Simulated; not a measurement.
Li interstitial in SiC

These are results of DFT PBE, scalar-relativistic, plane waves, PAW, not measurements. Run with 420 eV cutoff, 3×3×3 k-mesh, Gaussian smearing of 0.01 eV, collinear spin in charge 0 alone.

Host crystal, relaxed:

```yaml
crystal:
  lattice:
    - [0.00000, 2.18986, 2.18986]
    - [2.18986, 0.00000, 2.18986]
    - [2.18986, 2.18986, 0.00000]
  atoms:
    - { symbol: Si, position: [0.25000, 0.25000, 0.25000] }
    - { symbol: C, position: [0.00000, 0.00000, 0.00000] }
```

Supercell of 16 atoms, rows in host cell vectors: 0 -2 2; 0 0 2; -2 0 2. Atoms relax at the host's cell, keeping the symmetry that the supercell leaves at the site. The cell is small, so energies carry finite-size errors of tenths of an eV. The host's Kohn–Sham gap is 1.37 eV. Atoms are taken from and returned to the elements' standard states. Charged cells are corrected for image charges with the computed static dielectric tensor (mean 10.4) and aligned with the host's potential at far atoms (alignment terms reach 0.37 eV; the program doubts the alignment in some charges, where it is up to 0.37 eV). No band-filling term is added, and the Fermi level counts from the host's valence band top.

Defect: Li interstitial at (0.500, 0.500, 0.500) of the host cell.

Q: What is the formation energy of the neutral defect?

A: 3.96 eV.

Q: Does the neutral defect carry a moment, and how do its surroundings relax?

A: It changes the cell's moment by 0.85 μB (a fraction, from partly filled bands). The nearest neighbours before are 4 Si at 1.90 Å, 6 C at 2.19 Å; after relaxation the atoms near the site are 4 Si at 2.00 Å, 6 C at 2.17 Å; the largest move is 0.11 Å.

Q: Charges +1, 0 were computed. Which is stable where in the gap?

A: Among the charges computed the stable one is +1 at the valence band top and stays so across the gap. In charge 0 the extra carrier would gain by moving to a band edge of the host, so it isn't bound in the gap. In charge 0 the cell has partly filled bands: a level of the defect may be part filled, the carrier may sit in the host's bands, or levels may cross between the k points, so transitions that involve it are doubtful. Other sites of the defect weren't tried. Levels between neighbouring charges: (+1/0) 1.84 eV.

Run times: 6 of the runs behind this needed 0.99 to 17 s of wall time each (median 2.9 s), on 1 to 4 threads of AMD EPYC 7R43 (Zen 3) or Arm Neoverse V1 (where recorded). Among them: PBE single point (16 atoms), 0.99 s on 4 threads; PBE relaxation (2 runs, 17 atoms), 4.5 to 17 s each on 4 threads. Launch command of the longest: `dft run input.yaml --threads 4 --pin off --max-ram 10240MiB --backend cpu --events-out ev --progress --plain --runs-dir out`. This isn't a like-for-like benchmark. Some machines were shared, so the times are rough. The program was a development build.
